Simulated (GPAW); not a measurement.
# Ti3Ni in GPAW: the effect of target pressure

Crystal: Ti3Ni.

```
Ni Ti
1.0
     3.93518    0.00000    0.00000
     0.00000    3.93518    0.00000
     0.00000    0.00000    3.93518
Ni Ti
1 3
Direct
  0.00000 0.00000 0.00000
  0.50000 0.50000 0.00000
  0.50000 0.00000 0.50000
  0.00000 0.50000 0.50000
```

The cell comes from a database or a generator and needn't be the stable form of this composition.

Alike in all runs:

- Program: GPAW 26.7.0
- Task: relaxation of cell and atoms
- Functional: PBEsol
- Potentials or basis: PAW data sets generated in the run's folder for this functional
- Cutoff: 600 eV
- Basis: pw
- k mesh: 5 × 5 × 5
- Occupations: fermi-dirac, width 0.05 eV
- Spin: collinear spin, ferromagnetic start
- Starting moments: [1.0, 1.0, 1.0, 1.0] μB

Each run relaxes the cell or the atoms first.

| target pressure | target pressure | relaxed volume (Å³/atom) |
| --- | --- | --- |
| 0 GPa | - | 14.66 |
| 2 GPa | 2 GPa | ? |
| 5 GPa | 5 GPa | 14.20 |
| 10 GPa | 10 GPa | 13.79 |
| 20 GPa | 20 GPa | 13.09 |
| 30 GPa | 30 GPa | 12.52 |

Question: What does the run with target pressure 2 GPa give?

Answer: Relaxed volume 14.48 Å³/atom.

Worked out: In Murnaghan's law V^(-B') rises as a straight line in P. The other rows fit best with B' = 3.0, V0 = 14.66 Å³/atom and B0 = 148 GPa, which gives 14.47 Å³/atom at 2 GPa, against the run's 14.48.

Caveats: each step starts from the last one's moments, so a moment once lost doesn't come back; the stock nickel data set gives pressures a few GPa off other programs; the real-space grid changes only in steps as the cell moves; the volume moved by over 15 % at a fixed basis, so the end points are rough (some runs).

Run times: 6 timed runs behind this (PBEsol cell relaxation; inputs of 4 atoms) needed 81 s to 2.1 min of wall time each (median 1.8 min), on one thread of Intel Xeon 6975P-C (Granite Rapids). The hosts were shared with other jobs.
